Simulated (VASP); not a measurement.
The system is MoPt.

```
Pt Mo
1.0
     2.82147    0.00000    0.00000
    -1.41074    2.44347    0.00000
     0.00000    0.00000    4.52709
Pt Mo
1 1
Direct
  0.33333 0.66667 0.50000
  0.66667 0.33333 0.00000
```

The cell comes from a database or a generator and needn't be the stable form of this composition.

- Program: VASP 6.6.1
- Task: relaxation of cell and atoms
- Functional: PBEsol
- Potentials or basis: VASP PAW PBE potentials, release 64 (Pt, Mo_sv)
- Cutoff: 600 eV
- k mesh: 10 × 10 × 6
- Occupations: fermi-dirac, width 0.05 eV
- Spin: no spin polarisation

At the start: pressure -11.1 GPa; volume 15.61 Å³/atom.

Problem. How do energy, volume and symmetry change on relaxing?

Solution. Over 7 steps the energy falls by 24.5 meV/atom and the volume is 14.96 Å³/atom (-4.1 %); space group P-6m2 (No. 187, to 0.05 Å).

The path:
```tsv
step	energy change (eV)	largest force (eV/Å)	pressure (GPa)	volume (Å³)
1	0.0000	0.0000	-11.08	31.21
2	0.3894	0.0000	46.91	26.58
3	-0.0474	0.0000	-0.35	29.98
4	-0.0475	0.0000	0.10	29.94
5	-0.0475	0.0000	0.35	29.91
6	-0.0486	0.0000	0.12	29.92
7	-0.0490	0.0000	0.18	29.92
```

Final structure:
```
CELL_PARAMETERS angstrom
2.77036 0.00000 0.00000
-1.38518 2.39920 0.00000
0.00000 0.00000 4.50098
ATOMIC_POSITIONS crystal
Pt 0.33333 0.66667 0.50000
Mo 0.66667 0.33333 0.00000
```

Caveat: the PAW data sets were made with another functional, which shifts forces and pressure a little.

Time and hardware: the PBEsol cell relaxation behind this (2 atoms in its input) took 92 s of wall time on one MPI rank of Intel Xeon Platinum 8488C (Sapphire Rapids). Command: `mpirun -np 1 vasp_std > vasp.out`. The host was shared with other jobs, which can slow a run.
